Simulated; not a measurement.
TiTeSe:

```xyz
3
Lattice="3.6851 0.0000 0.0000 -1.8426 3.1914 0.0000 0.0000 0.0000 6.6348" Properties=species:S:1:pos:R:3 pbc="T T T"
Te    1.8426    1.0638    1.6698
Se    0.0000    2.1276    5.1062
Ti    0.0000    0.0000    6.4935
```

The cell comes from a database or a generator and needn't be the stable form of this composition.

Base run:

- Program: an electronic-structure code
- Functional: RPBE
- Potentials or basis: built-in PAW
- Cutoff: 420 eV (not typed: the program's choice for these potentials)
- k mesh: 8 × 8 × 4
- Occupations: gaussian, width 0.05 eV
- Spin: no spin polarisation

Its results: band gap on the k mesh none (metal or under the smearing width); pressure 2.4 GPa; largest force 0.256 eV/Å.

Q: The run is repeated on the same cell with these changes: functional from RPBE to PBE; occupations from gaussian, width 0.05 eV to gaussian, width 0.02 eV. What comes out?

A: Band gap on the k mesh none (metal or under the smearing width); pressure 0.4 GPa; largest force 0.174 eV/Å.

Caveats: this functional lacks dispersion, which binds the layers, so the pressure and a relaxed spacing across them are unreliable; the PAW data sets come from PBE, with cores solved anew for the run's functional, which leaves a small shift of forces and pressure (some runs).

Wall-clock times with 3 atoms in the input: PBE single point, 5.5 s; RPBE single point, 5.8 s. They ran on one thread of Intel Xeon at 2.3 GHz. The times give a sense of scale, and aren't a controlled comparison. The hosts were shared, so the times are rough. The program was a development build.
